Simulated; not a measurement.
Runs of the program on AlPt. Symmetry: Pm-3m, No. 221, cubic system. Conventional cell: a = 3.092 Å, b = 3.092 Å, c = 3.092 Å, α = 90.00°, β = 90.00°, γ = 90.00°. Pt (site symmetry m-3m) is surrounded by 8 Al at 2.68 Å. Al (site symmetry m-3m) is surrounded by 8 Pt at 2.68 Å. Measurements of this composition are mostly on another form, of space group No. 198.

```tsv
task	level	cell	cutoff (eV)	basis error allowed	gap on the mesh (eV)	pressure (GPa)	V0 of scaled cells (Å³/atom)	B0 (GPa)
single point	PBEsol	as given	229	0.001 eV/atom	none	-5.7	-	-
single point	PBEsol	atoms moved at random, drawn with an rms of 0.05 Å	248	0.001 eV/atom	none	-5.2	-	-
equation of state	LDA	as given	-	0.001 eV/atom	-	-	14.03	213
equation of state	r2SCAN	as given	-	0.001 eV/atom	-	-	14.42	(b)
equation of state	PBEsol	as given	-	0.0005 eV/atom	-	-	(a)	202
```

Alike in all rows: potentials or basis all-electron LAPW, scalar-relativistic; no spin polarisation; k mesh 9 × 9 × 9; smearing fermi-dirac 0.05 eV.

Task: Estimate the missing entries.

Result: (a) 14.33; (b) 204.

A k mesh can miss the band edges, and the runs leave out spin-orbit coupling on Pt.

A gap of «none» marks a metal or a gap under the smearing width.

Wall times with 2 atoms in the input: LDA equation of state, 69 s; PBEsol equation of state, 70 s; r2SCAN equation of state, 71 s; PBEsol single point (2 runs), 9.7 s to 2.5 min each. They ran on one thread of AMD EPYC 7R43 (Zen 3) or Arm Neoverse V1. This isn't a like-for-like benchmark. The hosts were shared, so the times are rough. The program was a development build.
